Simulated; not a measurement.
## NbC (Niobocarbide) under changes of volume

One of the cells (11.158 Å³/atom); the others are scaled copies at fixed shape and fractional positions:

```
CELL_PARAMETERS angstrom
0.00000 2.23455 2.23455
2.23455 0.00000 2.23455
2.23455 2.23455 0.00000
ATOMIC_POSITIONS crystal
Nb 0.00000 0.00000 0.00000
C 0.50000 0.50000 0.50000
```

| Property | Result |
| --- | --- |
| Program | unnamed code |
| Functional | r2SCAN |
| Potentials or basis | all-electron LAPW, scalar-relativistic |
| Cutoff | 288 eV (chosen from the basis error) |
| Basis error allowed | 0.001 eV/atom |
| k mesh | 10 × 10 × 10 |
| Occupations | fermi-dirac, width 0.05 eV |
| Spin | no spin polarisation |

| volume (Å³/atom) | energy over the lowest point (meV/atom) | pressure (GPa) |
| --- | --- | --- |
| 10.488 | 55.61 | 25.2 |
| 10.711 | 26.39 | 16.9 |
| 10.934 | 8.20 | 9.4 |
| 11.158 | 0.00 | 2.6 |
| 11.381 | 0.77 | -3.6 |
| 11.604 | ? | ? |
| 11.827 | 25.85 | -14.1 |

What does the run at 11.604 Å³/atom give?

Energy over the lowest point 9.66 meV/atom; pressure -9.1 GPa.

Worked out: A Birch-Murnaghan fit of order 3 (a polynomial in V^(-2/3)) to the other rows has its minimum at 11.25 Å³/atom with B0 = V·E''(V) = 312 GPa and B' = 4.2. It gives 9.67 meV/atom at 11.604 Å³/atom, against the run's 9.66, and -dE/dV = -9.1 GPa, against -9.1.

Energies are extrapolated to zero smearing.

Time and hardware: 7 timed runs behind this (r2SCAN single point; inputs of 2 atoms) took 7.4 to 9.2 s of wall time each (median 8.2 s), on one thread of Arm Neoverse V2. Launch command: `dft run input.yaml --threads 1 --pin off --max-ram 3072MiB --backend cpu --events-out ev --progress --plain --runs-dir out`. The hosts were shared, so the times are rough. The program was a development build.
